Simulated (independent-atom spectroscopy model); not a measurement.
Microprobe k-ratios of TlBiS₂

Material: TlBiS₂, density 7.456 g/cm³ (from a cell in the Crystallography Open Database). Simulated microprobe data: single-scattering Monte Carlo (8000 tracks, Dirac elastic cross sections, Joy-Luo stopping), k-ratios against notional pure-element standards, absorption on the way out, no fluorescence or Coster-Kronig feeding. H to Be give no line.

Beam 20 keV at normal incidence, take-off angle 52.5°.

```tsv
line	mass share (%)	k-ratio	k / mass fraction	escaping fraction	mean depth (nm)
Tl Mα	42.8	0.414	0.97	0.74	380
Bi Mα	43.8	0.400	0.91	0.72	380
S Kα	13.4	0.143	1.06	0.75	380
```

Run: 0.75 s of CPU time on 1 thread of Intel(R) Xeon(R) Processor @ 2.60GHz (shared host), peak memory 0.87 GiB. The time includes the standards where they had not yet been cached.
